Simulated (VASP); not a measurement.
NaNiO2:

```
CELL_PARAMETERS angstrom
2.66500 -1.43000 0.00000
2.66500 1.43000 0.00000
-1.95766 0.00000 5.23600
ATOMIC_POSITIONS crystal
Na 0.50000 0.50000 0.50000
Ni 0.00000 0.00000 0.00000
O 0.27800 0.27800 0.79500
O 0.72200 0.72200 0.20500
```

Base run:

```yaml
Program: VASP 6.6.1
Functional: PBEsol
Potentials_or_basis: VASP PAW PBE potentials, release 64 (Na_pv, Ni, O)
Cutoff: 520 eV
k_mesh: 8 × 8 × 4
Occupations: gaussian, width 0.05 eV
Spin: collinear spin, typed start
Starting_moments: "[0.0, 3.0, 0.0, 0.0] μB"
Hubbard_terms: Ni d U = 5.0 eV
```

Its results: band gap on the k mesh 0.17 eV, indirect (least direct gap 0.47 eV); pressure -8.2 GPa; largest force 1.282 eV/Å.

Problem. The run is repeated on the same cell with these changes: spin from collinear spin, typed start to no spin polarisation; further incar settings from ALGO = Normal; EDIFF = 1e-06; NBANDS = 26 to ALGO = Fast; EDIFF = 1e-06; NBANDS = 22. What comes out?

Solution. Band gap on the k mesh none (metal or under the smearing width); pressure -9.9 GPa; largest force 1.509 eV/Å.

Caveats: the PAW data sets were made with another functional, which shifts forces and pressure a little; a cell with one magnetic atom can't hold antiferromagnetic order, which such compounds often take (some runs); an odd number of electrons without spin polarisation forces a metal (some runs); a magnetic or distorted state may lie lower (some runs); U without spin polarisation on a metal has little footing (some runs).

A k mesh can miss the band edges.

Time and hardware: of two timed runs behind this (PBEsol+U single point; inputs of 4 atoms), the shorter needed 69 s of wall time and the longer 3.5 min, on one MPI rank of Intel Xeon Platinum 8259CL (Skylake/Cascade Lake). Launch command: `mpirun -np 1 vasp_std > vasp.out`. The hosts were shared with other jobs, which can slow a run.
